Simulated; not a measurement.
SrCl2:

```
CELL_PARAMETERS angstrom
0.00000 3.48835 3.48835
3.48835 0.00000 3.48835
3.48835 3.48835 0.00000
ATOMIC_POSITIONS crystal
Sr 0.00000 0.00000 0.00000
Cl 0.75000 0.75000 0.75000
Cl 0.25000 0.25000 0.25000
```

Base run:

- Program: an electronic-structure code
- Functional: r2SCAN
- Potentials or basis: all-electron LAPW, scalar-relativistic
- Cutoff: 144 eV (chosen from the basis error)
- Basis error allowed: 0.002 eV/atom
- k mesh: 7 × 7 × 7
- Occupations: fermi-dirac, width 0.05 eV
- Spin: no spin polarisation

Its results: band gap on the k mesh 6.00 eV, indirect (least direct gap 6.20 eV); pressure 0.3 GPa.

**Question.** After a change of settings the same cell gave: band gap on the k mesh 5.38 eV, indirect (least direct gap 5.68 eV); pressure 1.0 GPa. Which change was it?
A. functional from r2SCAN to PBEsol
B. functional from r2SCAN to LDA
C. functional from r2SCAN to PBE

**Answer.** C.

r2SCAN gives the wider gap, since meta-GGAs in the generalised Kohn-Sham scheme recover part of the derivative discontinuity.

Wall-clock times with 3 atoms in the input: PBEsol band structure, 4.7 s; LDA band structure, 4.8 s; PBE band structure, 5.7 s; r2SCAN band structure, 5.9 s. They ran on 2 threads of Arm Neoverse V2. Each time covers all that its run computed. The hosts were shared, so the times are rough. The program was a development build.
